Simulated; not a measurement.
# SnO2: the effect of functional

SnO2:

```
CELL_PARAMETERS angstrom
0.00000 2.53936 2.53936
2.53936 0.00000 2.53936
2.53936 2.53936 0.00000
ATOMIC_POSITIONS crystal
Sn 0.00000 0.00000 0.00000
O 0.75000 0.75000 0.75000
O 0.25000 0.25000 0.25000
```

Measurements of this composition are mostly on another form, of space group No. 136.

The cell isn't the ideal one: volume scaled by 0.96.

Alike in all runs:

- Program: an electronic-structure code
- Task: single point
- Potentials or basis: all-electron LAPW, scalar-relativistic
- Cutoff: 327 eV (chosen from the basis error)
- Basis error allowed: 0.002 eV/atom
- k mesh: 9 × 9 × 9
- Occupations: fermi-dirac, width 0.05 eV
- Spin: no spin polarisation

```csv
functional,gap on the mesh (eV),pressure (GPa)
LDA,?,?
PBEsol,0.23,0.7
r2SCAN,0.86,-1.5
```

Problem. What does the run with functional LDA give?

Solution. gap on the mesh none; pressure -4.8 GPa.

Caveats: spin-orbit coupling is left out, which moves the levels of the heavy elements (some runs); an odd mesh through Γ misses points on the zone boundary, where band edges often lie (some runs).

A gap of «none» marks a metal or a gap under the smearing width.

Wall times with 3 atoms in the input: PBEsol single point, 3.9 s; LDA single point, 4.4 s; r2SCAN single point, 8.1 s. They ran on 2 threads of AMD EPYC 7R13 (Zen 3). Each time covers all that its run computed. The hosts were shared, so the times are rough. The program was a development build.
